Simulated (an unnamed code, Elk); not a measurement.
## Volume dependence in WSe₂ by APW+lo

```xyz
6
Lattice="3.2900 0.0000 0.0000 -1.6450 2.8492 0.0000 0.0000 0.0000 12.9700" Properties=species:S:1:pos:R:3 pbc="T T T"
W     0.0000    1.8995    3.2425
W     1.6450    0.9497    9.7275
Se    0.0000    1.8995    8.0544
Se    1.6450    0.9497    1.5694
Se    0.0000    1.8995   11.4006
Se    1.6450    0.9497    4.9156
```

Atom numbers follow the list: W1, W2, Se3, Se4, Se5, Se6.

The cell is COD entry 9009146, as deposited and not checked against the literature; nothing was relaxed.

Spin–orbit coupling is left out, though it moves levels of the heavy atoms by tenths of an eV or more.

Computed with DFT, PBE, all-electron APW+lo, Dirac cores, scalar-relativistic bands in Elk 11.2.3 with local patches.

The runs use a Γ-centred 10×10×3 k mesh, Fermi–Dirac smearing of 0.0272 eV, R·Kmax = 7.5 on the mean sphere radius, lmax = 10, no spin polarisation; the unnamed code's LAPW agrees with Elk's plain run of this crystal within 0.15 eV in the gap (where the two part, Elk's levels and gaps are left out).

Sphere radii are held at W 2.37, Se 2.03 bohr in all runs.

```
             run  gap on the k mesh (eV)  sphere charge W1 (e)  sphere charge Se3 (e)
V/V(cell) = 0.94                    0.93                71.621                 31.426
V/V(cell) = 0.96                    0.96                71.577                 31.411
V/V(cell) = 0.98                    0.98                71.535                 31.397
V/V(cell) = 0.99                    0.99                71.516                 31.390
   V/V(cell) = 1                    1.00                71.497                 31.384
V/V(cell) = 1.01                    1.01                71.478                 31.377
V/V(cell) = 1.02                    1.01                71.460                 31.371
V/V(cell) = 1.04                    1.03                71.427                 31.359
V/V(cell) = 1.06                    1.04                71.395                 31.347
```

Wall time of the runs with 6 atoms in the input: unnamed code, 90 s. They ran on 2 threads of various Arm Neoverse and Intel Xeon processors. The times give a sense of scale. The hosts were shared, so the times are rough. The unnamed code was a development build.
